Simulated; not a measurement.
**Ba3MgTa2O9: gradients before and after relaxing the atoms**

Start: an entry of the Crystallography Open Database (COD).

Space group P-3m1 (No. 164); a = 5.7738, c = 7.0938 Å, γ = 120.00°.

| site | Wyckoff | site symmetry | x | y | z |
| --- | --- | --- | --- | --- | --- |
| Ba1 | 2d | 3m. | 0.3333 | 0.6667 | 0.6650 |
| Ba3 | 1a | -3m. | 0.0000 | 0.0000 | 0.0000 |
| Mg | 1b | -3m. | 0.0000 | 0.0000 | 0.5000 |
| Ta | 2d | 3m. | 0.3333 | 0.6667 | 0.1776 |
| O7 | 3e | .2/m. | 0.5000 | 0.0000 | 0.0000 |
| O10 | 6i | .m. | 0.1708 | 0.3416 | 0.3251 |

One atom of each set is listed.

The numbers come from a DFT calculation (PBE, plane waves and PAW (field gradients read without the response of the frozen cores, which leaves them typically 4 to 6 % off), scalar-relativistic, 420 eV cutoff, Γ-centred 5×5×4 k-points, Fermi–Dirac smearing 0.02 eV).

The largest force at the start is 0.049 eV/Å. Relaxing the ions at fixed cell moves them by 0.010 Å at most (atom 1, Ba) and 0.005 Å rms.

```csv
site,moved (Å),first shell before,first shell after,V_zz before (10²¹ V/m²),η before
Ba1,0.010,12 O at 2.89–2.91 Å,12 O at 2.89–2.91 Å,0.84,0.00
Ba3,0.000,12 O at 2.87–2.89 Å,12 O at 2.87–2.89 Å,-1.17,0.00
Mg,0.000,6 O at 2.11 Å,6 O at 2.11 Å,-0.15,0.00
Ta,0.002,6 O at 1.93–2.09 Å,6 O at 1.93–2.09 Å,3.18,0.00
O7,0.000,"2 Ta at 2.09 Å, angle 180°","2 Ta at 2.09 Å, angle 180°",2.29,0.05
O10,0.005,"1 Ta at 1.93 Å, 1 Mg at 2.11 Å, angle 177°","1 Ta at 1.93 Å, 1 Mg at 2.11 Å, angle 177°",0.45,0.63
```

Problem. What are V_zz and η after the relaxation?

Solution. 

```tsv
site	V_zz after	η after	change of V_zz
Ba1	0.71	0.00	-0.13
Ba3	-0.96	0.00	+0.21
Mg	-0.13	0.00	+0.02
Ta	2.71	0.00	-0.47
O7	2.25	0.03	-0.04
O10	0.45	0.57	0.00
```

The largest change of V_zz is on Ta, from 3.18 to 2.71. In per cent, |V_zz| changes by -18 to -15 on Ba, -15 on Ta, -2 on O (all sites that start above 0.5).

Without spin–orbit coupling the gradients at and beside Ta can be off by some per cent, at some sites by more.

Of two timed runs behind this (inputs of 15 atoms), the shorter took 14 s of wall time and the longer 65 s, on one thread of Intel Xeon 6975P-C (Granite Rapids). Launch command: `dft run input.yaml --threads 1 --pin off --max-ram 3072MiB --backend cpu --events-out ev --progress --plain --runs-dir out`. The hosts were shared, so the times are rough. The program was a development build.
